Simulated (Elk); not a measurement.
## AgAu: equation of state with PBE

The system is AgAu.

```
CELL_PARAMETERS angstrom
2.93517 0.00000 0.00000
-1.46758 2.54193 0.00000
0.00000 0.00000 4.69691
ATOMIC_POSITIONS crystal
Au 0.66667 0.33333 0.00000
Ag 0.00000 0.00000 0.50000
```

The cell comes from a database or a generator and needn't be the stable form of this composition.

| Property | Result |
| --- | --- |
| Program | Elk 11.2.3 (patched build) |
| Task | equation of state |
| Functional | PBE |
| Potentials or basis | APW+lo converged |
| rgkmax | 10 |
| k mesh | 10 × 10 × 6 |
| Occupations | fermi-dirac, width 0.05 eV |
| Spin | no spin polarisation |

- Equilibrium volume: 17.94 Å³/atom
- Bulk modulus at fixed shape and positions: 112 GPa
- Pressure derivative of the bulk modulus: 5.5

Energy against volume, from the lowest point:
```csv
volume (Å³/atom),energy (meV/atom)
16.470,50.64
16.821,28.03
17.171,12.60
17.522,3.51
17.872,0.00
18.223,1.41
18.573,7.15
```

All runs of the series together: 31 min on 2 threads of Arm Neoverse V2, with other jobs on the host.

Caveat: the cell was scaled at fixed shape and fractional positions, which overstates the stiffness of a crystal with free parameters, most of all of layers and chains. The run has no spin-orbit coupling, so splittings on Au are missing.
